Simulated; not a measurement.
## MnPd, one cell by several methods

```yaml
crystal:
  lattice:
    - [3.11013, 0.00000, 0.00000]
    - [0.00000, 3.11013, 0.00000]
    - [0.00000, 0.00000, 3.11013]
  atoms:
    - { symbol: Mn, position: [0.00000, 0.00000, 0.00000] }
    - { symbol: Pd, position: [0.50000, 0.50000, 0.50000] }
```

Atoms are numbered in the order listed.

Conventional cell: a = 3.110 Å, b = 3.110 Å, c = 3.110 Å, α = 90.00°, β = 90.00°, γ = 90.00°. Mn (atom 1) is surrounded by 8 Pd at 2.69 Å. Around Pd (atom 2) lie 8 Mn at 2.69 Å.

Structure from Materials Project entry mp-1902 (possibly hypothetical), not relaxed further.

Other magnetic orders may lie lower; this is the state that the run reached.

Levels of theory: DFT, r2SCAN, PAW with the program's default frozen-core files, scalar-relativistic; DFT, r2SCAN, all-electron PAW with datasets made for the crystal, scalar-relativistic; DFT, r2SCAN, all-electron LAPW, scalar-relativistic.

For PAW: a Γ-centred 11×11×11 k mesh, Fermi–Dirac smearing of 0.05 eV, cutoff 500 eV, spin-polarised from start moments Mn1 4 μB; the PAW files were made with PBE, and the program remakes their frozen cores for this functional. The crystal-made all-electron datasets (AE datasets) take a cutoff of 260 eV at this cell. LAPW targets a basis error of 0.25 meV/atom. The runs share mesh, smearing and spin set-up. Plane-wave (PAW) pressures include the program's estimate of the Pulay term.

Stress and pressure are positive in compression.

Levels count from the Fermi level.

```tsv
quantity	PAW	AE datasets	LAPW
pressure (GPa)	0.37	0.37	0.39
moment of the cell (μB)	4.607	4.611	4.611
highest filled spin-up level at R (eV)	-1.920	-1.929	-1.929
lowest empty spin-up level at R (eV)	6.894	6.904	6.906
highest filled spin-up level at Γ (eV)	-1.402	-1.408	-1.407
lowest empty spin-up level at Γ (eV)	7.780	7.790	7.791
```

PAW's pressure differs from the LAPW value by -0.02 GPa.

Timing: 3 timed runs behind this (inputs of 2 atoms) took 17 to 59 s of wall time each, on one thread (processor not recorded). Launch command: `dft run input.yaml --threads 1 --pin off --max-ram 3072MiB --backend cpu --events-out ev --progress --plain --runs-dir out`. The program was a development build.
